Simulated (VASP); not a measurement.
A run of VASP 6.6.1 is set up as follows.

The input POSCAR:

```
CuCl
1.0
    3.9100000000      0.0000000000      0.0000000000
   -1.9550000000      3.3861593288      0.0000000000
    0.0000000000      0.0000000000      6.4200000000
Cu Cl
2 2
Direct
    0.6666666667      0.3333333333      0.5000000000
    0.3333333333      0.6666666667      0.0000000000
    0.6666666667      0.3333333333      0.8850000000
    0.3333333333      0.6666666667      0.3850000000
```

Contents of INCAR.step1:

```
SYSTEM = CuCl
ALGO = Normal ; EDIFF = 1E-8
EDIFFG = -0.002 ; ENCUT = 600
GGA = PE ; IBRION = 2
ISIF = 3 ; ISMEAR = 0
LASPH = .True. ; LCHARG = .False.
LREAL = .False. ; LWAVE = .False.
NELM = 100 ; NSW = 40
PREC = Accurate ; SIGMA = 0.02
```

The input INCAR.step2:

```
SYSTEM = CuCl
ALGO = Normal ; EDIFF = 1E-8
ENCUT = 600 ; GGA = PE
IBRION = 6 ; ISIF = 3
ISMEAR = 0 ; LASPH = .True.
LCHARG = .False. ; LREAL = .False.
LWAVE = .False. ; NELM = 100
NFREE = 2 ; NSW = 1
POTIM = 0.015 ; PREC = Accurate
SIGMA = 0.02
```

Contents of KPOINTS:

```
k-points
0
Gamma
  6 6 3
  0 0 0
```

Potentials or basis: VASP PAW PBE potentials, release 64 (Cu, Cl).

Launch:

```bash
$ cat potpaw_PBE.64/Cu/POTCAR potpaw_PBE.64/Cl/POTCAR > POTCAR
$ cp INCAR.step1 INCAR
$ mpirun -np 1 vasp_std > vasp.out
$ cp CONTCAR POSCAR
$ cp INCAR.step2 INCAR
$ mpirun -np 1 vasp_std > vasp.out
```

Problem. Estimate the Voigt bulk modulus.

Solution. 48 GPa.

Problem. Estimate the highest phonon frequency at Γ, LO-TO splitting left out.

Solution. 245 cm⁻¹.

Problem. Predict the relaxed cell.

Solution. a = 3.823 Å, b = 3.823 Å, c = 6.325 Å, α = 90.00°, β = 90.00°, γ = 120.00°.

Problem. Predict the space group after relaxing (to 0.05 Å).

Solution. P6_3mc (No. 186).

Clamped-ion elastic tensor (GPa):
```
 83  33  24   0   0   0
 33  83  24   0   0   0
 24  24 106   0   0   0
  0   0   0  16   0   0
  0   0   0   0  16   0
  0   0   0   0   0  25
```

Caveat: the run has no spin polarisation.

Timing: the PBE elastic-constant run behind this (4 atoms in its input) took 12 min of wall time on one MPI rank of Intel Xeon 6975P-C (Granite Rapids). The host was shared, so the time is rough.
